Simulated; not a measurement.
**Calculated with an electronic-structure code: Sr₂CuTeO₆, settings compared**

Run with:

```bash
dft run input.yaml --threads 1 --pin off --max-ram 2560MiB --backend cpu --events-out ev --progress --plain --runs-dir out
```

Input:

```yaml
crystal:
  lattice:
    - [0.0, 5.493225, 0.0]
    - [5.493225, 0.0, 0.0]
    - [2.746612, 2.746612, -4.281859]
  atoms:
    - { symbol: O, position: [0.206, 0.297, 0.0] }
    - { symbol: O, position: [0.297, 0.794, 0.0] }
    - { symbol: O, position: [0.794, 0.703, 0.0] }
    - { symbol: O, position: [0.703, 0.206, 0.0] }
    - { symbol: O, position: [0.28, 0.28, 0.44] }
    - { symbol: O, position: [0.72, 0.72, 0.56] }
    - { symbol: Sr, position: [0.75, 0.25, 0.5] }
    - { symbol: Sr, position: [0.25, 0.75, 0.5] }
    - { symbol: Cu, position: [0.0, 0.0, 0.0] }
    - { symbol: Te, position: [0.5, 0.5, 0.0] }
  symmetry: { tolerance: 0.0003 }
kpoints:
  mp_grid: { grid: [4, 4, 4], shift: [0, 0, 0] }
magnetization:
  spin_polarized: false
scf:
  occupations: { method: fermi_dirac, width: 0.0334 }
hamiltonian:
  pseudopotentials: { kind: paw }
  xc: r2scan
basis:
  ecutwfc: 500
output:
  forces: true
  stress: true
  eigenvalues: true
```

Origin of the cell: a database entry, scaled a little.

Output of this run (shortened):

```
SCF iter   1: F=—  HF=-24151.803006 eV  Δρ=1.26e-2  dr2=1.54e-1  dr2_τ=4.10e-1  defer=17
SCF iter   2: F=—  HF=-24152.040170 eV  Δρ=6.57e-3  dr2=4.36e-2  dr2_τ=2.28e-3  defer=49
SCF iter   3: F=—  HF=-24152.037361 eV  Δρ=6.95e-3  dr2=3.93e-2  dr2_τ=1.38e-3  defer=49
SCF iter   4: F=—  HF=-24152.030326 eV  Δρ=1.54e-3  dr2=1.88e-3  dr2_τ=1.87e-4  defer=49
SCF iter   5: F=—  HF=-24152.030281 eV  Δρ=6.15e-4  dr2=3.95e-4  dr2_τ=1.21e-5  defer=49
SCF iter   6: F=—  HF=-24152.030275 eV  Δρ=2.23e-4  dr2=5.79e-5  dr2_τ=3.36e-6  defer=49
SCF iter   7: F=—  HF=-24152.030438 eV  Δρ=1.14e-4  dr2=1.24e-5  dr2_τ=2.69e-7  defer=49
SCF iter   8: F=—  HF=-24152.030443 eV  Δρ=7.37e-5  dr2=6.83e-6  dr2_τ=9.56e-8  defer=49
SCF iter   9: F=—  HF=-24152.030442 eV  Δρ=1.47e-5  dr2=2.83e-7  dr2_τ=2.15e-8  defer=49
SCF iter  10: F=—  HF=-24152.030442 eV  Δρ=1.05e-5  dr2=1.43e-7  dr2_τ=1.51e-8
SCF iter  11: F=-24152.030442 eV  HF=-24152.030442 eV  Δρ=4.02e-6  dr2=2.08e-8  dr2_τ=1.62e-9
SCF 1 converged in 11 iterations: F = -24152.030442 eV  dr2 = 2.08e-8
SCF converged after 11 iterations
Free energy (F): -24152.030442 eV
Harris-Foulkes:  -24152.030442 eV  (|F-HF|=1.04e-8)
Internal energy: -24152.015000 eV  (E = F + TS)
E sigma→0 (E₀):  -24152.022721 eV
Entropy (-TS):   -0.015442 eV (-1.544 meV/atom)
Fermi energy:    9.940334 eV
--- Per-component energies (eV) ---
  E_band       = -860.816954
  E_kinetic    = 2033.634870
  E_local      = -9771.303419  (includes V_loc(G=0)·N_el)
  E_nonlocal   = 776.405493
  E_hartree    = 4224.479048
  E_xc         = -968.416183
  E_vxc        = -1228.408037  (∫ρ·V_xc dr)
  E_paw        = -12761.685294  (= ΣΔE_a)
  E_vpaw       = -1195.294540  (= ΣTr[D̂ρ^β])
  E_aug_tail   = 0.006328  (compensation charges beyond the density's cutoff)
  E_vtau       = 75.194435  (kinetic-family band-sum trace: ∫τ·v_τ [+ j·A + Jᵃ·Aᵃ] dr)
  E_ewald      = -7684.635872
  E_core_change = -0.499971  (= ΣΔE_core)
  E_smearing   = -0.015442  (= −TS)
  Σ components = -24152.030442   (vs F -24152.030442, Δ=0.00e0)
--- Forces (eV/Å), atoms counted from 1 ---
  atom   1  O      0.031013     0.057096    -0.000000
[… 4 lines left out …]
  atom   6  O      0.000000     0.000000     0.840766
  atom   7  Sr    -0.000000     0.000000    -0.000000
  atom   8  Sr     0.000000    -0.000000     0.000000
  atom   9  Cu     0.000000    -0.000000     0.000000
  atom  10  Te     0.000000     0.000000     0.000000
  max |Σ_I F_I| component: 6.94e-18 eV/Å
--- Stress (GPa, compression-positive) ---
       -4.420103       0.000011       0.000000
       -0.000011      -4.420103       0.000000
        0.000000       0.000000       0.651432
  P = ⅓ Tr σ = -2.7296 GPa (-27.296 kbar)
```

The same input was run again with these changes:

1. `scf.n_extra_bands` default → 8
2. `magnetization` { spin_polarized: false } → { spin_polarized: true } (starts: small); typed moments: O1 0.2, O2 0.2, O3 0.2, O4 0.2, O5 0.2, O6 0.2, Sr7 0.2, Sr8 0.2, Cu9 0.2, Te10 0.2
3. `hamiltonian.hubbard` default → { sites: [{ species: Cu, l: d, u_eff: 1.0 }], double_counting: fll }; `hamiltonian.xc` r2scan → rpbe; `basis.ecutwfc` 500 → "700 eV"
4. `scf.occupations` { method: fermi_dirac, width: 0.0334 } → { method: methfessel_paxton, width: 1.0 }; `scf.max_iter` default → 75

```tsv
run	end	SCF iterations	P (GPa)	max force component (eV/Å)	moment (μB)	ΔE(σ→0) (meV/atom)
base	converged	11	-2.73	0.841	–	0
1	converged	11	-2.73	0.841	–	0.00
2	converged	19	-3.07	0.710	1.00	-34.58
3	converged	14	7.00	1.312	–	–
4	converged	10	-3.77	0.812	–	-3.58
```

Energies are compared only where functional, datasets, charge and starting cell are the same.

Not properties of the system: run 4 (a smearing of electronvolts).

Caveats of the base run: no moments, though an odd count or open d shells may carry them; no spin-orbit coupling, though heavy elements are present; the k mesh is coarse if the cell is a metal.

Run 2: one start, so the magnetic state may not be the lowest.
Run 3: forces of this functional can be a tenth off on datasets made under PBE.
Run 4: wide smearing.

The base run took 22 s on 1 thread of Arm Neoverse V1, on a shared host, peak memory 0.85 GiB, from the program's own first density.
